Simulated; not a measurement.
# Structure relaxation of V₃Pt

Level of theory: DFT PBE, scalar-relativistic, plane waves, PAW. Cutoff 420 eV, Γ-centred k mesh, Gaussian smearing, no spin polarisation in the final step.

A relaxed cell is given with its space group left out.

```
CELL_PARAMETERS angstrom
4.81087 0.00000 0.00000
0.00000 4.81087 0.00000
0.00000 0.00000 4.81087
ATOMIC_POSITIONS crystal
V 0.25000 0.00000 0.50000
V 0.50000 0.75000 0.00000
V 0.75000 0.00000 0.50000
V 0.50000 0.25000 0.00000
V 0.00000 0.50000 0.75000
V 0.00000 0.50000 0.25000
Pt 0.00000 0.00000 0.00000
Pt 0.50000 0.50000 0.50000
```

Formation energies are uncorrected and refer to the elements' standard structures at the same level.

Problem. What space group does it have?

Solution. Pm-3n (No. 223). Conventional cell: a = 4.811 Å. Around V lie 2 V at 2.41 Å, 4 Pt at 2.69 Å and 8 V at 2.95 Å; around Pt lie 12 V at 2.69 Å.

Problem. How far does it lie from the elements in energy?

Solution. -0.43 eV/atom.

Problem. Is it a metal?

Solution. Yes, bands cross the Fermi level on the 8×8×8 mesh.

The final run used a 8×8×8 mesh on its 8-atom cell and 0.10 eV smearing. For metals, differences of a few meV/atom aren't resolved. Spin–orbit coupling is left out.

Cost: 2 runs of about 1.7 core-minutes in all, on Arm Neoverse V1 (shared hosts).